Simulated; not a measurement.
**GdMnSi: reading a single point**

```
Gd Mn Si
1.0
     3.97169    0.00000    0.00000
     0.00000    3.97169    0.00000
     0.00000    0.00000    7.08100
Gd Mn Si
2 2 2
Direct
  0.25000 0.25000 0.66100
  0.75000 0.75000 0.33900
  0.75000 0.25000 0.00000
  0.25000 0.75000 0.00000
  0.25000 0.25000 0.22000
  0.75000 0.75000 0.78000
```

Level: r2SCAN, collinear spin; 500 eV; 6×6×4 Γ-centred mesh; fermi-dirac occupations (width 0.1 eV); the program, fixed geometry.

Magnetic state (reached from a saved solution, and it need not be the lowest): Gd1 up, Gd2 up, Mn3 down, Mn4 up.

Question: Metal or insulator?

Answer: It is a metal, with about 2.1 states/eV a cell as the mean within 0.25 eV of the Fermi level, mostly Mn d (44 %) and Gd d (33 %).

Question: How large are the moments?

Answer: Gd1 +7.55, Gd2 +7.55, Mn3 -3.58, Mn4 +3.77 μB of spin moment in Bader basins; net size 15.59 μB a cell.

Question: Is it stable against the elements?

Answer: -0.67 eV an atom against the elements' usual phases (free molecules for gases, crystals otherwise, with no correction for O₂ or N₂), so it is bound against them; other compounds may still compete. Relaxing would lower it.

Question: Which atom feels the largest force, and which way?

Answer: The largest is on Gd1 (and as large on other atoms): 0.32 eV/Å, components (0.00, 0.00, -0.32). It makes 107° with the line to a nearest neighbour, Si6 at 2.93 Å.

Origin: a database entry at a rescaled volume. Caveats: f shells without a U or exact exchange are poorly placed.

Time and hardware: the run behind this (6 atoms in its input) took 2.8 min (wall time) on one thread (processor not recorded). The program was a development build.
